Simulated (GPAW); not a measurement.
## GaP: band structure with GLLB-SC

The system is GaP.

```
Ga P
1.0
     3.84172    0.00000    0.00000
    -1.92086    3.32703    0.00000
     0.00000    0.00000    6.33293
Ga P
2 2
Direct
  0.33333 0.66667 0.00005
  0.66667 0.33333 0.50005
  0.33333 0.66667 0.37395
  0.66667 0.33333 0.87395
```

Measurements of this composition are mostly on another form, of space group No. 216.

```
Program             : GPAW 26.7.0
Task                : band structure
Functional          : GLLB-SC
Potentials or basis : the program's PAW data sets (release 1.2.1) made for this functional
Cutoff              : 600 eV
Basis               : pw
k mesh              : 6 × 6 × 3
Occupations         : fermi-dirac, width 0.05 eV
Spin                : no spin polarisation
Maxiter             : 150
Band path           : GMKGALHA,LM,KH
Band points         : 60
```

```yaml
Band_gap_on_the_k_mesh_with_the_derivative_discontinuity: 2.24 eV
Band_gap_of_the_Kohn-Sham_levels: 1.64 eV
Derivative_discontinuity: 0.60 eV
```

Levels at the corners of the path, in eV from the valence-band top:
```tsv
point	band 6	band 7	band 8	band 9	band 10	band 11
Γ	-0.17	0.00	0.00	1.64	2.24	3.87
M	-2.67	-2.40	-1.17	1.71	3.11	3.97
K	-3.05	-3.05	-2.82	2.40	5.18	5.18
Γ	-0.17	0.00	0.00	1.64	2.24	3.87
A	-0.68	-0.68	-0.68	2.43	2.43	4.62
L	-2.11	-2.05	-2.05	1.92	1.92	3.22
H	-3.88	-1.68	-1.68	2.70	2.70	5.00
A	-0.68	-0.68	-0.68	2.43	2.43	4.62
L	-2.11	-2.05	-2.05	1.92	1.92	3.22
M	-2.67	-2.40	-1.17	1.71	3.11	3.97
K	-3.05	-3.05	-2.82	2.40	5.18	5.18
H	-3.88	-1.68	-1.68	2.70	2.70	5.00
```

It took 60 s on 1 thread of Arm Neoverse V1, with other jobs on the host, peak memory 0.33 GiB.

Caveat: the GLLB-SC gap is the Kohn-Sham gap of the path plus the derivative discontinuity; a model potential gives levels but no total energy; an odd mesh through Γ misses points on the zone boundary, where band edges often lie.
